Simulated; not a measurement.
**Polymorphs and borrowed structures of Al2Te3**

Al2Te3 was placed in 7 structures, taken from a database of computed structures, borrowed from other compounds or built from prototypes, and relaxed with PBEsol and then r2SCAN+rVV10 in a PAW code, symmetry kept. Energies are static, from a final single point; gaps are the least over its mesh and special points. Computed values for non-magnetic cells; some structures come from databases, others from prototypes and may be hypothetical.

```tsv
start	ends in	volume (Å³/atom)	energy, r2SCAN+rVV10 (meV/atom)	gap, r2SCAN+rVV10 (eV)	shaken (PBEsol)
Sb2Te3 type (No. 166)	R-3m	27.29	94	metal	falls 11 meV
Al2O3 type (No. 148)	R-3	27.02	105	0.17	not tested
La2O3 type (No. 164)	P-3m1	27.72	100	metal	undecided on its mesh
K2S3 type (No. 36)	Cmc2_1	31.20	443	metal	not tested
Al2O3 type (No. 167)	R-3c	26.70	91	0.58	not tested
Ga2O3 type (No. 12)	C2/m	28.79	87	0.43	not tested
database cell Cc (10 atoms)	Cc	31.87	0	1.73	not tested
```
Energies count from the lowest cell; the last column tells what a randomly displaced small cell does when relaxed without symmetry, which tests only the distortions that fit it.

Of the symmetric cells the lowest is the one started from database cell Cc (10 atoms), which ends in Cc (No. 9), 87 meV an atom below the next (Ga2O3 type (No. 12)). Other structures, not tried here, could lie lower.

The falls are PBEsol's, in meV an atom on the shaken cell's own mesh; a cell that falls isn't a minimum, and its place in the table may change once it distorts.

The cells in order of energy (the first three):
- database cell Cc (10 atoms): Cc, 31.87 Å³ an atom. Al is surrounded by 4 Te at 2.54–2.67 Å; Al is surrounded by 4 Te at 2.55–2.68 Å; Te is surrounded by 3 Al at 2.66–2.68 Å; Te is surrounded by 3 Al at 2.65–2.68 Å; Te is surrounded by 2 Al at 2.54–2.55 Å.
- Ga2O3 type (No. 12): C2/m, 28.79 Å³ an atom. Al is surrounded by 6 Te at 2.75–2.87 Å; Al is surrounded by 4 Te at 2.58–2.70 Å; Te is surrounded by 3 Al at 2.58–2.80 Å; Te is surrounded by 4 Al at 2.70–2.87 Å; Te is surrounded by 3 Al at 2.62–2.75 Å.
- Al2O3 type (No. 167): R-3c, 26.70 Å³ an atom. Al has 6 Te at 2.75–2.83 Å; Te has 4 Al at 2.75–2.83 Å.

The lowest symmetric cell:
```
Al Te
1.0
     6.34072   -3.64608   -0.00406
     6.34072    3.64608   -0.00406
    -4.05255    0.00000    6.89554
Al Te
4 6
Direct
  0.98763 0.17694 0.50309
  0.67753 0.80849 0.49556
  0.17694 0.98763 0.00309
  0.80849 0.67753 0.99556
  0.13719 0.30134 0.88818
  0.77610 0.98451 0.88080
  0.44859 0.61827 0.85742
  0.30134 0.13719 0.38818
  0.98451 0.77610 0.38080
  0.61827 0.44859 0.35742
```

Spin-orbit coupling is left out, which matters wherever the heavy atoms make up the band edges.

Wall-clock times with 5 to 10 atoms in the input: r2SCAN+rVV10 single point (7 runs), 22 to 78 s each; PBEsol relaxation (9 runs), 23 s to 15 min each; r2SCAN+rVV10 relaxation (7 runs), 54 s to 6.4 min each. They ran on 2 to 4 threads of various Arm Neoverse and Intel Xeon processors. Launch command of the longest: `dft run input.yaml --threads 2 --pin off --max-ram 2211MiB --backend cpu --events-out ev --progress --plain --runs-dir out`. Each time covers all that its run computed. The hosts were shared with other jobs. The program was a development build.
